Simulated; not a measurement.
**ZnS: P on a S site**

Theory: DFT PBE, scalar-relativistic, plane waves, PAW. Run with 420 eV cutoff, 2×2×2 k-mesh, shifted by half a step, Gaussian smearing of 0.01 eV, collinear spin in charge 0 alone.

Host crystal, relaxed:

```cif
data_structure
_symmetry_space_group_name_H-M 'P 1'
_symmetry_Int_Tables_number 1
_cell_length_a 3.8483
_cell_length_b 3.8483
_cell_length_c 3.8483
_cell_angle_alpha 60.000
_cell_angle_beta 60.000
_cell_angle_gamma 60.000
_cell_volume 40.30
loop_
_atom_site_label
_atom_site_type_symbol
_atom_site_fract_x
_atom_site_fract_y
_atom_site_fract_z
_atom_site_occupancy
Zn1 Zn 0.00000 0.00000 0.00000 1
S1 S 0.25000 0.25000 0.25000 1
```

Supercell of 32 atoms, rows in host cell vectors: 1 1 -3; 1 1 1; 1 -3 1. Atoms relax at the host's cell, keeping the symmetry that the supercell leaves at the site. The cell is small, so energies carry finite-size errors of tenths of an eV. The host's Kohn–Sham gap is 2.02 eV. Atoms are taken from and returned to the elements' standard states. Charged cells are corrected for image charges with the computed static dielectric tensor (mean 9.4) and aligned with the host's potential at far atoms (alignment terms reach 0.16 eV; the program doubts the alignment in some charges, where it is up to 0.16 eV). No band-filling term is added, and the Fermi level counts from the host's valence band top.

Defect: P on a S site set at (0.250, 0.250, 0.250) of the host cell. Before relaxation its nearest neighbours are 4 Zn at 2.36 Å.

| charge | E_f at the valence band top (eV) | over the neutral state (eV) | moment (μB) | largest move (Å) | atoms near the site |
| --- | --- | --- | --- | --- | --- |
| +1 | 2.71 | 0.20 | 0.00 | 0.01 | 4 Zn at 2.37 Å |
| 0 | 2.51 | 0.00 | 1.00 | 0.03 | 4 Zn at 2.33 Å |
| -1 | 2.83 | 0.32 | 0.00 | 0.07 | 4 Zn at 2.28 Å |

Among the charges computed the stable one is 0 at the valence band top, changing to -1 at 0.32 eV. In charge +1 the extra carrier would gain by moving to a band edge of the host, so it isn't bound in the gap. In charge +1, 0 the cell has partly filled bands: a level of the defect may be part filled, the carrier may sit in the host's bands, or levels may cross between the k points, so transitions that involve it are doubtful.

Timing: 7 of the runs behind this (inputs of 2 to 32 atoms) took 5.6 to 75 s of wall time each (median 25 s), on 1 to 10 threads of various Arm Neoverse and Intel Xeon processors (where recorded). For example: PBE single point, 16 s on 4 threads; PBE relaxation (3 runs), 45 to 75 s each on 4 threads. Launch command of the longest: `dft run input.yaml --threads 4 --pin off --max-ram 6144MiB --backend cpu --events-out ev --progress --plain --runs-dir out`. This isn't a like-for-like benchmark. Some machines were shared, and the program was a development build.
